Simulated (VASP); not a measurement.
Crystal: GaSe.

```
Se Ga
1.0
     3.74200    0.00000    0.00000
    -1.87100    3.24067    0.00000
     0.00000    0.00000   15.91900
Se Ga
4 4
Direct
  0.66667 0.33333 0.40000
  0.33333 0.66667 0.90000
  0.66667 0.33333 0.10000
  0.33333 0.66667 0.60000
  0.66667 0.33333 0.82300
  0.33333 0.66667 0.32300
  0.66667 0.33333 0.67700
  0.33333 0.66667 0.17700
```

Program: VASP 6.6.1. Alike in all runs: task band structure; potentials or basis VASP PAW PBE potentials, release 64 (Se, Ga_d); no spin polarisation; cell as given; k mesh 6 × 6 × 2; cutoff (eV) 520; smearing fermi-dirac 0.05 eV.

Task: Order these runs on this cell by their pressure, lowest first.
A. level PBEsol
B. level PBE
C. level RPBE

Result: A (0.2 GPa), B (3.2 GPa), C (5.1 GPa).

Caveats: this functional lacks dispersion, which binds the layers, so the pressure and a relaxed spacing across them are unreliable; the PAW data sets were made with another functional, which shifts forces and pressure a little (some runs).

Wall time of the runs with 8 atoms in the input: RPBE band structure, 11 min; PBE band structure, 12 min; PBEsol band structure, 12 min. They ran on one MPI rank of AMD EPYC 9R45 (Zen 5). Launch command: `mpirun -np 1 vasp_std > vasp.out`. This isn't a like-for-like benchmark. The hosts were shared with other jobs.
